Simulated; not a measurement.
Write the native input for the program that does the following.

| Quantity | Value |
| --- | --- |
| Task | single point |
| Functional | PBE |
| Potentials or basis | built-in PAW |
| Cutoff | 420 eV (not typed: the program's choice for these potentials) |
| k mesh | 9 × 9 × 9 |
| Occupations | fermi-dirac, width 0.05 eV |
| Spin | collinear spin, ferromagnetic start |
| Starting moments | [8.5, 0.0, 0.0, 0.0, 0.0] μB |

EuAl2Ga2:

```xyz
5
Lattice="-2.1362 2.1362 5.4806 2.1362 -2.1362 5.4806 2.1362 2.1362 -5.4806" Properties=species:S:1:pos:R:3 pbc="T T T"
Eu    0.0000    0.0000    0.0000
Ga    0.0000    0.0000    4.2297
Ga    0.0000    0.0000    6.7315
Al    2.1362    0.0000    2.7403
Al    0.0000    2.1362    2.7403
```

The cell is a database's computed one.

These files were run (other wordings do the same):

input.yaml

```yaml
crystal:
  lattice:
    - [-2.1361520742, 2.1361520742, 5.4806055178]
    - [2.1361520742, -2.1361520742, 5.4806055178]
    - [2.1361520742, 2.1361520742, -5.4806055178]
  atoms:
    - { symbol: Eu, position: [0.0, 0.0, 0.0], spin: 8.5 }
    - { symbol: Ga, position: [0.38587832, 0.38587832, 0.0] }
    - { symbol: Ga, position: [0.61412168, 0.61412168, 0.0] }
    - { symbol: Al, position: [0.25, 0.75, 0.5] }
    - { symbol: Al, position: [0.75, 0.25, 0.5] }
hamiltonian:
  xc: pbe
  pseudopotentials: { kind: paw }
magnetization:
  spin_polarized: true
kpoints:
  mp_grid: { grid: [9, 9, 9] }
scf:
  occupations: { method: fermi_dirac, width: 0.05 }
output:
  forces: true
  stress: true
  eigenvalues: true
  write_density: true
  write_potential: true
  elf: true
  volumetric_format: npy
```

Potentials or basis: built-in PAW.

Launch:

```bash
$ dft run input.yaml --threads 2 --pin off --max-ram 5120MiB --backend cpu --events-out ev --progress --plain --runs-dir out
```

Results of the run:

| Quantity | Value |
| --- | --- |
| Pressure | 1.1 GPa |
| Largest force | 0.101 eV/Å |
| Band gap on the k mesh | none (metal or under the smearing width) |
| Net moment | 6.99 μB per cell |
| Absolute moment | 7.15 μB per cell |
| Site moments | Eu +6.77; Ga -0.01; Al -0.01 μB |

Caveat: spin-orbit coupling is left out, which moves the levels of the heavy elements; without U or exact exchange the f levels are misplaced, which can close gaps and shift moments and volumes.

Run time: 26 s on 2 threads of Arm Neoverse V2, on a shared host, peak memory 0.72 GiB.
